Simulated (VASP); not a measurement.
# Cr (R-3m) in VASP: a series of runs

The runs below take Cr through single point, with PBE.

Program: VASP 6.6.1. These are calculated values, not measurements. Logs are shortened: lines on timing, memory, paths and dates and some standing lists are left out, and cuts for length are marked.

**1. The crystal as given**

It takes space group R-3m (No. 166, trigonal). The conventional cell has a = 2.917 Å, b = 2.917 Å, c = 5.073 Å, α = 90.00°, β = 90.00°, γ = 120.00°. Cr (site symmetry -3m) has 6 Cr at 2.39 Å as nearest neighbours.

This isn't the form of Cr at room conditions, which is bcc.

**2. Single point, PBE**

Input file INCAR:

```
SYSTEM = Cr
PREC = Accurate ; ENCUT = 520
EDIFF = 1E-6 ; ISMEAR = 0
SIGMA = 0.15 ; LREAL = .False.
LASPH = .True. ; NELM = 100
ALGO = Fast ; ISIF = 2
LWAVE = .False. ; LCHARG = .True.
GGA = PE ; LELF = .True.
LVHAR = .True. ; NBANDS = 12
```

Input file KPOINTS:

```
regular mesh
0
Gamma
  24 24 24
  0 0 0
```

Input file POSCAR:

```
Cr
1.0
   -0.3987540548      1.6637669183      1.6637669183
    1.6637669183     -0.3987540548      1.6637669183
    1.6637669183      1.6637669183     -0.3987540548
Cr
1
Direct
    0.0000000000      0.0000000000      0.0000000000
```

Potentials or basis: VASP PAW PBE potentials, release 64 (Cr_pv).

Started as:

```console
$ cat potpaw_PBE.64/Cr_pv/POTCAR > POTCAR
$ mpirun -np 1 vasp_std > vasp.out
```

OUTCAR:

```text
SYSTEM = Cr
   PREC = Accurate
   ENCUT = 520
   EDIFF = 1E-6
   ISMEAR = 0
   LREAL = .False.
   LASPH = .True.
   NELM = 100
   ISIF = 2
   GGA = PE

 ion  position               nearest neighbor table
   1  0.000  0.000  0.000-

  LATTYP: Found a trigonal (rhomboedric) cell.
 ALAT       =     2.3864713518
 COS(alpha) =     0.2530624440

  Lattice vectors:

 A1 = (  -0.3987540548,   1.6637669183,   1.6637669183)
 A2 = (   1.6637669183,  -0.3987540548,   1.6637669183)
 A3 = (   1.6637669183,   1.6637669183,  -0.3987540548)

Analysis of symmetry for initial positions (statically):
=====================================================================
 Subroutine PRICEL returns:
 Original cell was already a primitive cell.

 Routine SETGRP: Setting up the symmetry group for a
 trigonal (rhombohedral) supercell.

 Subroutine GETGRP returns: Found 12 space group operations
 (whereof 12 operations were pure point group operations)
 out of a pool of 12 trial point group operations.

The static configuration has the point symmetry D_3d.

Analysis of symmetry for dynamics (positions and initial velocities):
=====================================================================
 Subroutine PRICEL returns:
 Original cell was already a primitive cell.

 Routine SETGRP: Setting up the symmetry group for a
 trigonal (rhombohedral) supercell.

 Subroutine GETGRP returns: Found 12 space group operations
 (whereof 12 operations were pure point group operations)
 out of a pool of 12 trial point group operations.

The dynamic configuration has the point symmetry D_3d.

 Subroutine INISYM returns: Found 12 space group operations
 (whereof 12 operations are pure point group operations),
 and found     1 'primitive' translations

----------------------------------------------------------------------------------------

                                     Primitive cell

  volume of cell :      12.4590

  direct lattice vectors                    reciprocal lattice vectors
    -0.398754055  1.663766918  1.663766918    -0.209415995  0.275427559  0.275427559
     1.663766918 -0.398754055  1.663766918     0.275427559 -0.209415995  0.275427559
     1.663766918  1.663766918 -0.398754055     0.275427559  0.275427559 -0.209415995

  length of vectors
[... 81 lines left out ...]
   LREAL  =      F    real-space projection
   EDIFFG = 0.1E-04   stopping-criterion for IOM
   NSW    =      0    number of steps for IOM
   IBRION =     -1    ionic relax: 0-MD 1-quasi-New 2-CG
   NFREE  =      0    steps in history (QN), initial steepest desc. (CG)
   ISIF   =      2    stress and relaxation
   ISYM   =      2    0-nonsym 1-usesym 2-fastsym
   POTIM  = 0.5000    time-step for ionic-motion
   TEBEG  =    0.0;   TEEND  =   0.0 temperature during run
   PSTRESS=    0.0 pullay stress
   NELECT =      12.0000    total number of electrons
   NUPDOWN=      -1.0000    fix difference up-down
   EMIN   =  10.00;   EMAX   =-10.00  energy-range for DOS
   EFERMI =   0.00;   METHOD = LEGACY
   ISMEAR =     0;   SIGMA  =   0.15  broadening in eV -4-tet -1-fermi 0-gaus
   EFERMI_NEDOS =   21; number of points for ismear=-14 and -15
   IALGO  =     68    algorithm
   IMIX   =      4    mixing-type and parameters
     AMIX     =   0.40;   BMIX     =  1.00
     AMIX_MAG =   1.60;   BMIX_MAG =  1.00
  volume/ion in A,a.u.               =      12.46        84.08
  Fermi-wavevector in a.u.,A,eV,Ry     =   1.616742  3.055200 35.563658  2.613855
  Thomas-Fermi vector in A             =   2.711279
   LORBIT       =      0    0 simple, 1 ext, 2 COOP (PROOUT), +10 PAW based schemes
   GGA     = PE    functional components
   LHFCALC =     F    Hartree Fock is set to
   AEXX    =    0.0000 exact exchange contribution
   IVDW    =     0    specifies the selected vdW correction
   LEPSILON=     F    determine dielectric tensor
   LRPA    =     F    only Hartree local field effects (RPA)
 non-spin polarized calculation
 RMM-DIIS sequential band-by-band and
 Gauss-broadening in eV      SIGMA  =   0.15
  energy-cutoff  :      520.00
  volume of cell :       12.46
 maximum number of plane-waves:       354
 NGX is ok and might be reduce to    18

 number of electron      11.9999998 magnetization

 Free energy of the ion-electron system (eV)
  ---------------------------------------------------
  ext. energy  EPLUGINS =         0.00000000
  ---------------------------------------------------
  free energy    TOTEN  =        -9.00598963 eV

  energy without entropy =       -8.99267598  energy(sigma->0) =       -8.99933280

 E-fermi :  10.0349     XC(G=0): -13.1635

 val. band max:       10.0339348154   @ k =  -0.3333  -0.4167   0.2917
 cond. band min:      10.0394247611   @ k =  -0.3750  -0.3750   0.2083
 fundamental gap:      0.0054899458
 Fermi energy:        10.0348535512

 k-point     1 :       0.0000    0.0000    0.0000
  band No.  band energies     occupation
      1     -32.7086      2.00000
      2     -32.7086      2.00000
      3     -32.4860      2.00000
      4       2.4696      2.00000
      5       7.5933      2.00000
      6       7.5933      2.00000
      7      11.6473      0.00000
      8      11.7241      0.00000
      9      11.7241      0.00000
     10      17.3468      0.00000
     11      28.4849      0.00000
     12      31.6367      0.00000
[... 331 lines left out ...]
 k-point    24 :       0.4583    0.0417    0.0000
  band No.  band energies     occupation
      1     -33.5305      2.00000
      2     -32.6704      2.00000
      3     -32.5474      2.00000
      4       6.2636      2.00000
      5       7.8238      2.00000
      6       9.1953      2.00000
      7      11.0512      0.00000
      8      11.5359      0.00000
      9      11.8635      0.00000
     10      17.3301      0.00000
     11      17.9745      0.00000
     12      30.7984      0.00000

 [... further k-points ...]
[... 5 lines left out ...]
  --------------------------------------------------------------------------------------
  -------------------------------------------------------------------------------------
  Total       -0.4396450     -0.4396450     -0.4396450      0.8281790      0.8281790      0.8281790
  in kB      -56.5365455    -56.5365455    -56.5365455    106.5004234    106.5004234    106.5004234
  external PRESSURE =     -56.5365455 kB  Pullay stress =       0.0000000 kB

 VOLUME and BASIS-vectors are now :
 -----------------------------------------------------------------------------
  energy-cutoff  :      520.00
  volume of cell :       12.46
      direct lattice vectors                 reciprocal lattice vectors
    -0.398754055  1.663766918  1.663766918    -0.209415995  0.275427559  0.275427559
     1.663766918 -0.398754055  1.663766918     0.275427559 -0.209415995  0.275427559
     1.663766918  1.663766918 -0.398754055     0.275427559  0.275427559 -0.209415995

 POSITION                                       TOTAL-FORCE (eV/Angst)
 -----------------------------------------------------------------------------------
      0.00000      0.00000      0.00000         0.000000      0.000000      0.000000
 -----------------------------------------------------------------------------------
    total drift:                                0.000000     -0.000000      0.000000

  FREE ENERGIE OF THE ION-ELECTRON SYSTEM (eV)
  ---------------------------------------------------
  free  energy   TOTEN  =        -9.0059896276 eV

  energy  without entropy=       -8.9926759794  energy(sigma->0) =       -8.99933280
```

OSZICAR:

```text
N       E                     dE             d eps       ncg     rms          rms(c)
DAV:   1     0.831338906022E+02    0.83134E+02   -0.71623E+03 31676   0.118E+03
DAV:   2    -0.898893914868E+01   -0.92123E+02   -0.88603E+02 31952   0.296E+02
DAV:   3    -0.103032179940E+02   -0.13143E+01   -0.13062E+01 35116   0.428E+01
DAV:   4    -0.103106719820E+02   -0.74540E-02   -0.74537E-02 34132   0.323E+00
DAV:   5    -0.103107681400E+02   -0.96158E-04   -0.96159E-04 35028   0.338E-01    0.112E+01
RMM:   6    -0.902180480521E+01    0.12890E+01   -0.35440E+00 33453   0.221E+01    0.176E+00
RMM:   7    -0.901202012683E+01    0.97847E-02   -0.69378E-02 35371   0.323E+00    0.983E-01
RMM:   8    -0.900643305526E+01    0.55871E-02   -0.99143E-03 36351   0.106E+00    0.223E-01
RMM:   9    -0.900598300248E+01    0.45005E-03   -0.22070E-03 35929   0.612E-01    0.440E-02
RMM:  10    -0.900599518371E+01   -0.12181E-04   -0.16804E-04 38845   0.185E-01    0.114E-02
RMM:  11    -0.900599071017E+01    0.44735E-05   -0.18871E-05 38202   0.562E-02    0.308E-03
RMM:  12    -0.900598934947E+01    0.13607E-05   -0.17015E-06 26615   0.180E-02    0.264E-03
RMM:  13    -0.900598962757E+01   -0.27811E-06   -0.86621E-07 21328   0.128E-02
   1 F= -.90059896E+01 E0= -.89993328E+01  d E =-.133136E-01
```

stdout:

```text
POSCAR found type information on POSCAR Cr
 POSCAR found :  1 types and       1 ions
 scaLAPACK will be used
 LDA part: xc-table for (Slater+PW92), standard interpolation
 POSCAR, INCAR and KPOINTS ok, starting setup
 FFT: planning ... GRIDC
 FFT: planning ... GRID_SOFT
 FFT: planning ... GRID
 WAVECAR not read
 entering main loop
```

Run time: 2.1 min. Hardware: 1 thread of Intel Xeon Platinum 8488C (Sapphire Rapids), shared host; peak memory 0.29 GiB.

Results:

```yaml
Free_energy: -9.0060 eV
Pressure: -5.7 GPa
Band_gap_on_the_k_mesh: none (metal or under the smearing width)
```

Levels at points of the mesh, in eV from the Fermi level:
| k point | band 3 | band 4 | band 5 | band 6 | band 7 | band 8 | band 9 | band 10 |
| --- | --- | --- | --- | --- | --- | --- | --- | --- |
| (0.00, 0.00, 0.00) | -42.52 | -7.57 | -2.44 | -2.44 | 1.61 | 1.69 | 1.69 | 7.31 |
| (0.50, 0.00, 0.00) | -42.58 | -3.77 | -2.24 | -0.45 | 0.94 | 1.50 | 1.69 | 7.28 |
| (0.50, 0.50, 0.00) | -42.62 | -4.38 | -2.90 | 1.41 | 1.65 | 3.25 | 3.90 | 7.31 |
| (0.50, 0.50, 0.50) | -43.14 | -4.04 | -1.90 | -1.90 | 3.13 | 3.13 | 5.46 | 7.31 |

Caveat: the run has no spin polarisation.

**3. Single point, PBE**

This run uses another cell than the first one, of the same volume but with other edges.

Input file INCAR:

```
PREC     = Accurate       # precision mode
ENCUT    = 520            # plane-wave cutoff, eV
EDIFF    = 1E-6           # SCF threshold, eV
ISMEAR   = 0              # smearing method
SIGMA    = 0.15           # smearing width, eV
LREAL    = False          # projectors in reciprocal space
LASPH    = True           # aspherical terms in the spheres
NELM     = 100            # most SCF steps
ALGO     = Normal         # electronic algorithm
ISIF     = 2              # what is computed and relaxed
LWAVE    = False          # write WAVECAR
LCHARG   = False          # write CHGCAR
GGA      = PE             # functional
NBANDS   = 12             # bands
```

Input file KPOINTS:

```
Automatic mesh
0
Gamma
  24 24 24
```

Input file POSCAR:

```
Cr
1.0
   -0.7727515773      1.5455031545      1.5455031545
    1.5455031545     -0.7727515773      1.5455031545
    1.5455031545      1.5455031545     -0.7727515773
Cr
1
Direct
    0.0000000000      0.0000000000      0.0000000000
```

Potentials or basis: VASP PAW PBE potentials, release 64 (Cr_pv).

Started as:

```console
$ cat potpaw_PBE.64/Cr_pv/POTCAR > POTCAR
$ mpirun -np 1 vasp_std > vasp.out
```

Wall time 36 s (1 thread of Intel Xeon Platinum 8488C (Sapphire Rapids), shared host); peak memory 0.17 GiB.

The run converged. Its results:

- Free energy: -8.5016 eV
- Pressure: 5.4 GPa
- Band gap on the k mesh: none (metal or under the smearing width)

Levels at points of the mesh, in eV from the Fermi level:
```csv
k point,band 4,band 5,band 6,band 7,band 8,band 9
"(0.00, 0.00, 0.00)",-7.46,-3.29,-3.29,2.55,2.55,2.55
"(0.50, 0.00, 0.00)",-3.14,-2.50,-0.69,0.51,0.51,2.73
"(0.50, 0.50, 0.00)",-4.72,-1.72,0.95,0.95,3.86,6.34
"(0.50, 0.50, 0.50)",-3.04,-3.04,-3.04,3.97,3.97,7.54
```

Caveat: the run has no spin polarisation. Spin polarisation is off, so any magnetic state and its effect on volume and gap are missing.

(Part 1 of 2 ends here.)
